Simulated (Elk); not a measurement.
MoS2 in Elk: convergence with rgkmax

Input of the first run (rgkmax 4); the others differ in this setting and in those tied to it:

elk.in

```
tasks
  0

xctype
  22

rgkmax
  4

gmaxvr
  14.0

lmaxapw
  10

lmaxo
  10

nrmtscf
  1.5

nempty
  8

epspot
  1e-06

epsengy
  1e-05

maxscl
  120

stype
  3

swidth
  0.001837466

tforce
  .true.

sppath
  './'

avec
  2.99616077059 1.72983422744 11.55566895306
  -2.99616077059 1.72983422744 11.55566895306
  0.00000000000 -3.45966845488 11.55566895306

atoms
  2
  'Mo.in'
  1
  -0.0032310000 0.0078570000 -0.0086200000   0.000 0.000 0.000
  'S.in'
  2
  0.2567590000 0.2601710000 0.2334380000   0.000 0.000 0.000
  0.7533190000 0.7465850000 0.7466800000   0.000 0.000 0.000

ngridk
  6 6 6
```

Mo.in

```
 'Mo'                                       : spsymb
 'molybdenum'                               : spname
  -42.0000                                  : spzn
   174887.9214                              : spmass
  0.308607E-06    2.3000    48.6428    600    : rminsp, rmt, rmaxsp, nrmt
  15                                        : nstsp
   1   0   1   2.00000  T                   : nsp, lsp, ksp, occsp, spcore
   2   0   1   2.00000  T
   2   1   1   2.00000  T
   2   1   2   4.00000  T
   3   0   1   2.00000  T
   3   1   1   2.00000  T
   3   1   2   4.00000  T
   3   2   2   4.00000  T
   3   2   3   6.00000  T
   4   0   1   2.00000  F
   4   1   1   2.00000  F
   4   1   2   4.00000  F
   4   2   2   3.00000  F
   4   2   3   2.00000  F
   5   0   1   1.00000  F
   1                                        : apword
    0.1500   0  F                           : apwe0, apwdm, apwve
   0                                        : nlx
   6                                        : nlorb
   0   2                                    : lorbl, lorbord
    0.1500   0  F                           : lorbe0, lorbdm, lorbve
    0.1500   1  F
   1   2                                    : lorbl, lorbord
    0.1500   0  F                           : lorbe0, lorbdm, lorbve
    0.1500   1  F
   2   2                                    : lorbl, lorbord
    0.1500   0  F                           : lorbe0, lorbdm, lorbve
    0.1500   1  F
   0   2                                    : lorbl, lorbord
    0.1500   0  F                           : lorbe0, lorbdm, lorbve
   -2.3643   0  T
   1   2                                    : lorbl, lorbord
    0.1500   0  F                           : lorbe0, lorbdm, lorbve
   -1.3863   0  T
   2   2                                    : lorbl, lorbord
    0.1500   0  F                           : lorbe0, lorbdm, lorbve
   -0.1404   0  T
```

Contents of S.in:

```
 'S'                                        : spsymb
 'sulphur'                                  : spname
  -16.0000                                  : spzn
   58450.91931                              : spmass
  0.500000E-06    1.9400    35.5775    400    : rminsp, rmt, rmaxsp, nrmt
   7                                        : nstsp
   1   0   1   2.00000  T                   : nsp, lsp, ksp, occsp, spcore
   2   0   1   2.00000  T
   2   1   1   2.00000  T
   2   1   2   4.00000  T
   3   0   1   2.00000  F
   3   1   1   2.00000  F
   3   1   2   2.00000  F
   1                                        : apword
    0.1500   0  F                           : apwe0, apwdm, apwve
   0                                        : nlx
  4    : nlorb
   0   2                                    : lorbl, lorbord
    0.1500   0  F                           : lorbe0, lorbdm, lorbve
    0.1500   1  F
   1   2                                    : lorbl, lorbord
    0.1500   0  F                           : lorbe0, lorbdm, lorbve
    0.1500   1  F
   0   2                                    : lorbl, lorbord
    0.1500   0  F                           : lorbe0, lorbdm, lorbve
   -0.6346   0  T
   2   2
    0.3000   0  F
    0.3000   1  F
```

Potentials or basis: APW+lo.

The run is started by

```sh
$ OMP_NUM_THREADS=4 elk
```

The cell isn't the ideal one: atoms moved at random, drawn with an rms of 0.05 Å.

Hardware: 4 threads of Arm Neoverse V2 (shared host).

```csv
rgkmax,"energy less the tightest run, at zero smearing (meV/atom)",largest force (eV/Å),SCF cycles,CPU time (s),peak memory (GiB)
4,4653.51,1.524,17,230,0.21
5,1243.63,1.031,18,280,0.22
6,244.70,1.300,17,310,0.24
7,38.40,1.210,17,420,0.24
8,6.19,1.193,18,700,0.27
9,0.85,1.193,19,1200,0.34
10,0.07,1.199,19,2300,0.44
11,0.00,1.199,19,4500,0.63
```

Against the tightest run, the energy stays within 1 meV/atom from 9 on; the largest force stays within 0.005 eV/Å from 10 on. The tightest run that finished is the yardstick and may itself not be fully converged.

Caveat, for the tightest run too: the k mesh is coarse (spacing up to 0.39 Å⁻¹), so the values aren't converged; the cell's inner coordinates are idealised or old, which leaves forces on the atoms; forces at this basis size can be off by some per cent; some core charge leaks from the spheres.
